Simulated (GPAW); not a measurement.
The system is CaSe.

```
Se Ca
1.0
     0.00000    3.30000    3.30000
     3.30000    0.00000    3.30000
     3.30000    3.30000    0.00000
Se Ca
1 1
Direct
  0.25000 0.25000 0.25000
  0.00000 0.00000 0.00000
```

The cell comes from a database or a generator and needn't be the stable form of this composition.

| Item | Value |
| --- | --- |
| Program | GPAW 26.7.0 |
| Task | single point |
| Functional | PBE |
| Potentials or basis | GPAW PAW data sets (gpaw-data 1.2.1) |
| Cutoff | 600 eV |
| Basis | pw |
| k mesh | 7 × 7 × 7 |
| Occupations | fermi-dirac, width 0.05 eV |
| Spin | no spin polarisation |

On this cell: pressure 0.0 GPa; largest force zero by symmetry; band gap on the k mesh 3.14 eV, indirect (least direct gap 3.22 eV).

The same run follows on a disturbed copy (atoms moved at random, drawn with an rms of 0.05 Å):

```
Se Ca
1.0
     0.00000    3.30000    3.30000
     3.30000    0.00000    3.30000
     3.30000    3.30000    0.00000
Se Ca
1 1
Direct
  0.25606 0.24365 0.24714
  0.99274 0.00737 0.99685
```

What changes?

The energy moves by +3.7 meV/atom; pressure 0.0 GPa; largest force 0.237 eV/Å; band gap on the k mesh 3.11 eV, indirect (least direct gap 3.18 eV).

Forces in eV/Å, atoms in the order of the input:
```
Se   0.166 -0.168 -0.017
Ca  -0.166  0.168  0.017
```

Stress tensor (GPa, compression positive):
```
-0.02 -0.03 -0.52
-0.03 -0.02  0.51
-0.52  0.51  0.02
```

Caveats: an odd mesh through Γ misses points on the zone boundary, where band edges often lie.

Timing: of two timed runs behind this (PBE single point; inputs of 2 atoms), the shorter took 13 s of wall time and the longer 95 s, on one thread of AMD EPYC 7B13 (Zen 3). The hosts were shared with other jobs.
